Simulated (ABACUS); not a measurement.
# SiRu (Pm-3m) in ABACUS: a series of runs

One crystal, SiRu, is run at these levels: PBE; tasks: equation of state.

Program: ABACUS 3.10.1. These are calculated values, not measurements. Logs are shortened: lines on timing, memory, paths and dates and some standing lists are left out, and cuts for length are marked.

## 1. The structure

Symmetry: Pm-3m, No. 221, cubic system. Conventional cell: a = 2.916 Å, b = 2.916 Å, c = 2.916 Å, α = 90.00°, β = 90.00°, γ = 90.00°. Ru (site symmetry m-3m) is surrounded by 8 Si at 2.53 Å. Si (site symmetry m-3m) is surrounded by 8 Ru at 2.53 Å.

The cell comes from a database or a generator and needn't be the stable form of this composition.

## 2. Equation of state, PBE, 11.66 Å³/atom (volume scaled by 0.94)

INPUT reads:

```
INPUT_PARAMETERS
suffix              SiRu
calculation         scf
basis_type          lcao
pseudo_dir          ./
orbital_dir         ./
symmetry            1
dft_functional      pbe
ecutwfc             100
pseudo_rcut         10
nspin               1
nbands              14
ks_solver           genelpa
smearing_method     fd
smearing_sigma      0.00367493
scf_thr             1e-07
scf_nmax            100
mixing_type         broyden
mixing_beta         0.7
cal_force           1
cal_stress          1
out_mul             1
```

STRU reads:

```
ATOMIC_SPECIES
Ru 101.0700 Ru.upf
Si 28.0850 Si.upf

NUMERICAL_ORBITAL
Ru_confined-atom_7au_3s2p2d1f.orb
Si_confined-atom_7au_2s2p1d.orb

LATTICE_CONSTANT
1.8897261246

LATTICE_VECTORS
2.8565946303 0.0000000000 0.0000000000
0.0000000000 2.8565946303 0.0000000000
0.0000000000 0.0000000000 2.8565946303

ATOMIC_POSITIONS
Direct

Ru
0.0
1
0.0000000000 0.0000000000 0.0000000000 1 1 1

Si
0.0
1
0.5000000000 0.5000000000 0.5000000000 1 1 1
```

KPT reads:

```
K_POINTS
0
Gamma
9 9 9 0 0 0
```

Potentials or basis: PseudoDojo NC SR 0.4.1 PBE standard, DZP LCAO (the cutoffs set its grid).

Started as:

```console
OMP_NUM_THREADS=1 mpirun -np 4 abacus > log
```

running log:

```text
ABACUS v3.10.1

               Atomic-orbital Based Ab-initio Computation at UStc

 ------------------------------------------------------------------------------------

 READING GENERAL INFORMATION
                           global_out_dir = OUT.SiRu/
                           global_in_card = INPUT
                               pseudo_dir = ./
                              orbital_dir = ./
                                    DSIZE = 4
                                    GSIZE = 1

 READING UNITCELL INFORMATION
                                    ntype = 2
                  lattice constant (Bohr) = 1.88973
              lattice constant (Angstrom) = 1

 READING ATOM TYPE 1
                               atom label = Ru
                      L=0, number of zeta = 3
                      L=1, number of zeta = 2
                      L=2, number of zeta = 2
                      L=3, number of zeta = 1
             number of atom for this type = 1

 READING ATOM TYPE 2
                               atom label = Si
                      L=0, number of zeta = 2
                      L=1, number of zeta = 2
                      L=2, number of zeta = 1
             number of atom for this type = 1

                        TOTAL ATOM NUMBER = 2
DIRECT COORDINATES
    atom                   x                   y                   z     mag                  vx                  vy                  vz
taud_Ru1            0.0000000000        0.0000000000        0.0000000000  0.0000        0.0000000000        0.0000000000        0.0000000000
taud_Si1            0.5000000000        0.5000000000        0.5000000000  0.0000        0.0000000000        0.0000000000        0.0000000000

                          Volume (Bohr^3) = 157.305
                             Volume (A^3) = 23.3102

 Lattice vectors: (Cartesian coordinate: in unit of a_0)
             +2.85659                  +0                  +0
                   +0            +2.85659                  +0
                   +0                  +0            +2.85659
 Reciprocal vectors: (Cartesian coordinate: in unit of 2 pi/a_0)
            +0.350067                  -0                  +0
                   -0           +0.350067                  -0
                   +0                  -0           +0.350067
 The esolver type has been set to : ksdft_lcao

                PAO radial cut off (Bohr) = 10

 Read in pseudopotential file is Ru.upf
                     pseudopotential type = NC
          exchange-correlation functional = PBE
                 nonlocal core correction = 1
                        valence electrons = 16
                                     lmax = 2
                           number of zeta = 4
                     number of projectors = 6
                           L of projector = 0
[... 5 lines left out ...]
                PAO radial cut off (Bohr) = 10

 Read in pseudopotential file is Si.upf
                     pseudopotential type = NC
          exchange-correlation functional = PBE
                 nonlocal core correction = 1
                        valence electrons = 4
                                     lmax = 2
                           number of zeta = 2
                     number of projectors = 6
                           L of projector = 0
                           L of projector = 0
                           L of projector = 1
                           L of projector = 1
                           L of projector = 2
                           L of projector = 2
     initial pseudo atomic orbital number = 14

 SETUP THE ELECTRONS NUMBER
            electron number of element Ru = 16
      total electron number of element Ru = 16
            electron number of element Si = 4
      total electron number of element Si = 4
            AUTOSET number of electrons:  = 20
                           occupied bands = 10
                                   NLOCAL = 39
                                   NBANDS = 14
                                   NBANDS = 14
                                   NLOCAL = 39

%%%%%%%%%%%%%%%%%%%%%%%%%%%%%%%%%%%%%%%%%%%%%%%%%%%%%%%%%%%%%%%%%%%%%%%%%%%%%%%%%%%%%%%%%%%%%%%%%%%%%%%%%%
 Warning: the number of valence electrons in pseudopotential > 8 for Ru: [Kr] 4d7 5s1
 Pseudopotentials with additional electrons can yield (more) accurate outcomes, but may be less efficient.
 If you're confident that your chosen pseudopotential is appropriate, you can safely ignore this warning.
%%%%%%%%%%%%%%%%%%%%%%%%%%%%%%%%%%%%%%%%%%%%%%%%%%%%%%%%%%%%%%%%%%%%%%%%%%%%%%%%%%%%%%%%%%%%%%%%%%%%%%%%%%

 SETUP THE PLANE WAVE BASIS
 energy cutoff for charge/potential (unit:Ry) = 400
            fft grid for charge/potential = [ 36, 36, 36 ]
                        fft grid division = [ 3, 3, 3 ]
[... 77 lines left out ...]
       3  0.22222222  0.00000000  0.00000000  0.0082       2
       4  0.33333333  0.00000000  0.00000000  0.0082       3
       5  0.44444444  0.00000000  0.00000000  0.0082       4
       6  0.11111111  0.11111111  0.00000000  0.0165      10
[... 22 lines left out ...]
      29  0.33333333  0.33333333  0.22222222  0.0329     192
      30  0.44444444  0.33333333  0.22222222  0.0658     193
[... 5 further k points ...]

                               nkstot now = 35
[... K-POINTS DIRECT COORDINATES: 35 rows ...]

           k-point number in this process = 35
       minimum distributed K point number = 35
[... stars of the k points ...]

[... K-POINTS CARTESIAN COORDINATES: 35 rows ...]

[... K-POINTS DIRECT COORDINATES: 35 rows ...]

 SETUP PLANE WAVES FOR WAVE FUNCTIONS
     energy cutoff for wavefunc (unit:Ry) = 100
              fft grid for wave functions = [ 36, 36, 36 ]
                    number of plane waves = 3407
                         number of sticks = 277

 PARALLEL PW FOR WAVE FUNCTIONS
     PROC   COLUMNS(POT)             PW
        1             69            851
        2             69            851
        3             69            851
        4             70            854
 --------------- sum -------------------
        4            277           3407

 SET NONLOCAL PSEUDOPOTENTIAL PROJECTORS
 SET NONLOCAL PSEUDOPOTENTIAL PROJECTORS
 max number of nonlocal projetors among all species is 6

 -------------------------------------------
 SELF-CONSISTENT
 -------------------------------------------

 SETUP SEARCHING RADIUS FOR PROGRAM TO SEARCH ADJACENT ATOMS
                  longest orb rcut (Bohr) = 7
   longest nonlocal projector rcut (Bohr) = 1.94
                     search radius (Bohr) = 17.9
              searching radius is (Bohr)) = 17.9
         searching radius unit is (Bohr)) = 1.89
                         PeriodicBoundary = 1
                        Radius(unit:lat0) = 9.46
                                   glayer = [ 5, 5, 5 ]
                             glayer_minus = [ 4, 4, 4 ]

Find the coordinate range of the input atom(unit:lat0).
                                  min_tau = [ -11.4, -11.4, -11.4 ]
                                  max_tau = [ 12.9, 12.9, 12.9 ]
                                BoxNumber = [ 9, 9, 9 ]

 SETUP EXTENDED REAL SPACE GRID FOR GRID INTEGRATION
                          real space grid = [ 36, 36, 36 ]
                 big cell numbers in grid = [ 12, 12, 12 ]
             meshcell numbers in big cell = [ 3, 3, 3 ]
                        extended fft grid = [ 16, 16, 16 ]
                dimension of extened grid = [ 45, 45, 45 ]
                            UnitCellTotal = 125
              Atom number in sub-FFT-grid = 2
    Local orbitals number in sub-FFT-grid = 39
                                ParaV.nnr = 30466
                                 init_chg = atomic

 LCAO ALGORITHM --------------- ION=   1  ELEC=   1--------------------------------

 Density error is 0.0778512852842
----------------------------------------------------------
     Energy           Rydberg                 eV
----------------------------------------------------------
 E_KohnSham     -210.6056535329      -2865.4369190611
 E_Harris       -215.0985511968      -2926.5659278214
 E_Fermi        1.6281386997         22.1519634499
----------------------------------------------------------
[... 80 lines left out ...]
 Density error is 8.16808900686e-09
----------------------------------------------------------
     Energy           Rydberg                 eV
----------------------------------------------------------
 E_KohnSham     -210.6863358480      -2866.5346582743
 E_KS(sigma->0) -210.6862054356      -2866.5328839227
 E_Harris       -210.6863363954      -2866.5346657226
 E_band         -2.8397695230        -38.6370465194
 E_one_elec     -51.1057386311       -695.3292458813
 E_Hartree      40.0656840149        545.1215968700
 E_xc           -37.6668949296       -512.4843970094
 E_Ewald        -161.9791254775      -2203.8390635505
 E_entropy(-TS) -0.0002608248        -0.0035487032
 E_descf        0.0000000000         0.0000000000
 E_exx          0.0000000000         0.0000000000
 E_Fermi        1.5695769949         21.3551905810
----------------------------------------------------------

 charge density convergence is achieved
 final etot is -2866.5346583 eV
 EFERMI = 21.355190581 eV

 STATE ENERGY(eV) AND OCCUPATIONS    NSPIN == 1
 1/35 kpoint (Cartesian) = 0.0000 0.0000 0.0000 (657 pws)
       1       -51.8075     0.00274348
       2       -21.7290     0.00274348
       3       -21.7290     0.00274348
       4       -21.7290     0.00274348
       5        7.50937     0.00274348
       6        15.6460     0.00274348
       7        15.6460     0.00274348
       8        20.2793     0.00274348
       9        20.2793     0.00274348
      10        20.2793     0.00274348
      11        24.0535    1.00332e-26
      12        24.0535    1.00332e-26
      13        24.0535    1.00332e-26
      14        30.9109    2.74314e-86
[... 66 lines left out ...]
       1       -51.8005      0.0329218
       2       -21.7696      0.0329218
       3       -21.7650      0.0329218
       4       -21.7216      0.0329218
       5        8.01201      0.0329218
       6        15.7677      0.0329218
       7        15.7987      0.0329218
       8        19.2471      0.0329218
       9        19.6552      0.0329218
      10        20.0502      0.0329218
      11        23.6259    6.22421e-22
      12        24.1478    1.82387e-26
      13        25.3489    6.73212e-37
      14        30.3241    4.11391e-80

[... levels at 29 further k points ...]

 correction force for each atom along direction 1 is 1.21016e-14
 correction force for each atom along direction 2 is -1.09426e-14
 correction force for each atom along direction 3 is 4.70775e-14
------------------------------------------------------------------------------------------
 TOTAL-FORCE (eV/Angstrom)
------------------------------------------------------------------------------------------
                       Ru1         0.0000000000         0.0000000000         0.0000000000
                       Si1         0.0000000000         0.0000000000         0.0000000000
------------------------------------------------------------------------------------------

----------------------------------------------------------------
 TOTAL-STRESS (KBAR)
----------------------------------------------------------------
       276.6299103952         0.0000000000        -0.0000000000
         0.0000000000       276.6299103952         0.0000000000
        -0.0000000000         0.0000000000       276.6299103952
----------------------------------------------------------------
 TOTAL-PRESSURE: 276.629910 KBAR

 --------------------------------------------
 !FINAL_ETOT_IS -2866.5346582743263752 eV
 --------------------------------------------
```

Run time: 4.4 s. Hardware: 4 MPI ranks of AMD EPYC 7B13 (Zen 3), shared host; peak memory 0.4 GiB.

Results:

| Property | Result |
| --- | --- |
| Free energy | -2866.5347 eV |
| Pressure | 27.7 GPa |
| Band gap on the k mesh | none (metal or under the smearing width) |
| Mulliken charges | Ru -0.26; Si +0.26 e |

Caveat: the atomic orbitals were generated for these runs and aren't a published set; Mulliken charges move with the basis; the basis of atomic orbitals isn't converged, which shifts pressures, moduli and gaps.

## 3. Equation of state, PBE, 11.90 Å³/atom (volume scaled by 0.96)

INPUT is that of step 2.

STRU: that of step 2 with these lines changed.

```diff
@@ -12,5 +12,5 @@
 LATTICE_VECTORS
-2.8565946303 0.0000000000 0.0000000000
-0.0000000000 2.8565946303 0.0000000000
-0.0000000000 0.0000000000 2.8565946303
+2.8767121567 0.0000000000 0.0000000000
+0.0000000000 2.8767121567 0.0000000000
+0.0000000000 0.0000000000 2.8767121567
```

KPT is that of step 2.

Potentials or basis: PseudoDojo NC SR 0.4.1 PBE standard, DZP LCAO (the cutoffs set its grid).

Started as:

```console
OMP_NUM_THREADS=1 mpirun -np 4 abacus > log
```

It took 4.3 s on 4 MPI ranks of AMD EPYC 7B13 (Zen 3), shared host; peak memory 0.4 GiB.

The run converged. Its results:

- Free energy: -2866.6087 eV
- Pressure: 20.3 GPa
- Band gap on the k mesh: none (metal or under the smearing width)
- Mulliken charges: Ru -0.27; Si +0.27 e

Caveat: the atomic orbitals were generated for these runs and aren't a published set; Mulliken charges move with the basis; the basis of atomic orbitals isn't converged, which shifts pressures, moduli and gaps.

## 4. Equation of state, PBE, 12.15 Å³/atom (volume scaled by 0.98)

INPUT is that of step 3.

STRU: that of step 3 with these lines changed.

```diff
@@ -12,5 +12,5 @@
 LATTICE_VECTORS
-2.8767121567 0.0000000000 0.0000000000
-0.0000000000 2.8767121567 0.0000000000
-0.0000000000 0.0000000000 2.8767121567
+2.8965521778 0.0000000000 0.0000000000
+0.0000000000 2.8965521778 0.0000000000
+0.0000000000 0.0000000000 2.8965521778
```

KPT is that of step 3.

Started as:

```console
OMP_NUM_THREADS=1 mpirun -np 4 abacus > log
```

It took 4.2 s on 4 MPI ranks of AMD EPYC 7B13 (Zen 3), shared host; peak memory 0.4 GiB.

Results (log left out):

* Free energy: -2866.6612 eV
* Pressure: 13.7 GPa
* Band gap on the k mesh: none (metal or under the smearing width)
* Mulliken charges: Ru -0.27; Si +0.27 e

Caveat: the atomic orbitals were generated for these runs and aren't a published set; Mulliken charges move with the basis; the basis of atomic orbitals isn't converged, which shifts pressures, moduli and gaps.

## 5. Equation of state, PBE, 12.40 Å³/atom

INPUT is that of step 4.

STRU: that of step 4 with these lines changed.

```diff
@@ -12,5 +12,5 @@
 LATTICE_VECTORS
-2.8965521778 0.0000000000 0.0000000000
-0.0000000000 2.8965521778 0.0000000000
-0.0000000000 0.0000000000 2.8965521778
+2.9161240700 0.0000000000 0.0000000000
+0.0000000000 2.9161240700 0.0000000000
+0.0000000000 0.0000000000 2.9161240700
```

KPT is that of step 4.

Started as:

```console
OMP_NUM_THREADS=1 mpirun -np 4 abacus > log
```

It took 4 s on 4 MPI ranks of AMD EPYC 7B13 (Zen 3), shared host; peak memory 0.4 GiB.

The run converged. Its results:

```yaml
Free_energy: -2866.6942 eV
Pressure: 7.7 GPa
Band_gap_on_the_k_mesh: none (metal or under the smearing width)
Mulliken_charges: Ru -0.27; Si +0.27 e
```

Caveat: the atomic orbitals were generated for these runs and aren't a published set; Mulliken charges move with the basis; the basis of atomic orbitals isn't converged, which shifts pressures, moduli and gaps.

## 6. Equation of state, PBE, 12.65 Å³/atom (volume scaled by 1.02)

INPUT is that of step 5.

STRU: that of step 5 with these lines changed.

```diff
@@ -12,5 +12,5 @@
 LATTICE_VECTORS
-2.9161240700 0.0000000000 0.0000000000
-0.0000000000 2.9161240700 0.0000000000
-0.0000000000 0.0000000000 2.9161240700
+2.9354367128 0.0000000000 0.0000000000
+0.0000000000 2.9354367128 0.0000000000
+0.0000000000 0.0000000000 2.9354367128
```

KPT is that of step 5.

Potentials or basis: PseudoDojo NC SR 0.4.1 PBE standard, DZP LCAO (the cutoffs set its grid).

Started as:

```console
OMP_NUM_THREADS=1 mpirun -np 4 abacus > log
```

It took 4.2 s on 4 MPI ranks of AMD EPYC 7B13 (Zen 3), shared host; peak memory 0.4 GiB.

It converged, with:

| Item | Value |
| --- | --- |
| Free energy | -2866.7097 eV |
| Pressure | 2.4 GPa |
| Band gap on the k mesh | none (metal or under the smearing width) |
| Mulliken charges | Ru -0.27; Si +0.27 e |

Caveat: the atomic orbitals were generated for these runs and aren't a published set; Mulliken charges move with the basis; the basis of atomic orbitals isn't converged, which shifts pressures, moduli and gaps.

## 7. Equation of state, PBE, 12.89 Å³/atom (volume scaled by 1.04)

INPUT is that of step 6.

STRU: that of step 6 with these lines changed.

```diff
@@ -12,5 +12,5 @@
 LATTICE_VECTORS
-2.9354367128 0.0000000000 0.0000000000
-0.0000000000 2.9354367128 0.0000000000
-0.0000000000 0.0000000000 2.9354367128
+2.9544985242 0.0000000000 0.0000000000
+0.0000000000 2.9544985242 0.0000000000
+0.0000000000 0.0000000000 2.9544985242
```

KPT is that of step 6.

Started as:

```console
OMP_NUM_THREADS=1 mpirun -np 4 abacus > log
```

Wall time 4 s (4 MPI ranks of AMD EPYC 7B13 (Zen 3), shared host); peak memory 0.4 GiB.

It converged, with:

```
Free energy            : -2866.7094 eV
Pressure               : -2.5 GPa
Band gap on the k mesh : none (metal or under the smearing width)
Mulliken charges       : Ru -0.27; Si +0.27 e
```

Caveat: the atomic orbitals were generated for these runs and aren't a published set; Mulliken charges move with the basis; the basis of atomic orbitals isn't converged, which shifts pressures, moduli and gaps.

## 8. Equation of state, PBE, 13.14 Å³/atom (volume scaled by 1.06)

INPUT is that of step 7.

STRU: that of step 7 with these lines changed.

```diff
@@ -12,5 +12,5 @@
 LATTICE_VECTORS
-2.9544985242 0.0000000000 0.0000000000
-0.0000000000 2.9544985242 0.0000000000
-0.0000000000 0.0000000000 2.9544985242
+2.9733174935 0.0000000000 0.0000000000
+0.0000000000 2.9733174935 0.0000000000
+0.0000000000 0.0000000000 2.9733174935
```

KPT is that of step 7.

Started as:

```console
OMP_NUM_THREADS=1 mpirun -np 4 abacus > log
```

It took 3.8 s on 4 MPI ranks of AMD EPYC 7B13 (Zen 3), shared host; peak memory 0.4 GiB.

The run converged. Its results:

```
Free energy            : -2866.6949 eV
Pressure               : -6.8 GPa
Band gap on the k mesh : none (metal or under the smearing width)
Mulliken charges       : Ru -0.27; Si +0.27 e
```

Caveat: the atomic orbitals were generated for these runs and aren't a published set; Mulliken charges move with the basis; the basis of atomic orbitals isn't converged, which shifts pressures, moduli and gaps.

## 9. Equation of state, PBE

Potentials or basis: PseudoDojo NC SR 0.4.1 PBE standard, DZP LCAO (the cutoffs set its grid).

No new run: the results of the series are fitted here.

What came out:

* Equilibrium volume: 12.77 Å³/atom
* Bulk modulus: 250 GPa
* Pressure derivative of the bulk modulus: 4.2

Energy against volume, from the lowest point:
```
volume (Å³/atom)  energy (meV/atom)
          11.655              87.53
          11.903              50.53
          12.151              24.28
          12.399               7.76
          12.647               0.00
          12.895               0.14
          13.143               7.43
```

Caveat: the atomic orbitals were generated for these runs and aren't a published set; the basis of atomic orbitals isn't converged, which shifts pressures, moduli and gaps.
